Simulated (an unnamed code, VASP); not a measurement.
One calculation of CuO, two programs

```
Cu O
1.0
    -0.16932    1.95356    1.95356
     1.95356   -0.16932    1.95356
     1.95356    1.95356   -0.16932
Cu O
1 1
Direct
  0.00000 0.00000 0.00000
  0.50000 0.50000 0.50000
```

Alike in both runs: task single point; functional PBE; k mesh 15 × 15 × 15; occupations gaussian, width 0.1 eV; no spin polarisation.

|  | VASP | unnamed code |
| --- | --- | --- |
| version | VASP 6.6.1 | unnamed code |
| potentials or method | VASP PAW PBE potentials, release 64 (Cu, O) | scalar-relativistic, plane waves, PAW |
| plane-wave cutoff (eV) | 520 | 420 |
| valence electrons in the cell | 17 | 25 |

|  | VASP | unnamed code | unnamed code less VASP |
| --- | --- | --- | --- |
| gap on the k mesh at the Fermi level (eV) | none | none | - |
| pressure (GPa) | 29.3 | 28.6 | -0.65 |
| largest component of the traceless stress (GPa) | 3.38 | 3.40 | +0.021 |

A gap of «none» marks a metal or a gap that the smearing closes. The two sets of potentials don't hold the same shells in valence.

Caveats: so large a pressure means that the cell lies far from this level's equilibrium, or that cutoff or potentials fall short (VASP); an odd number of electrons without spin polarisation forces a metal; a magnetic or distorted state may lie lower; the run has no spin polarisation; semilocal functionals often make such compounds metallic where correlation or magnetic order opens a gap, which also shifts bond lengths.

How long it took:

|  | VASP | unnamed code |
| --- | --- | --- |
| wall time | not given | 13 s |
| run on | 1 core | 1 thread |
| processor | Intel Xeon Platinum 8488C (Sapphire Rapids) | not recorded |
| launch command | `mpirun -np 1 vasp_std > vasp.out` | `dft run input.yaml --threads 1 --pin off --max-ram 2560MiB --backend cpu --events-out ev --progress --plain --runs-dir out` |

Each time is that of a single run on a shared host, so it is rough. A time includes anything else that the run computed. The unnamed code was a development build. These times show the scale of the cost.
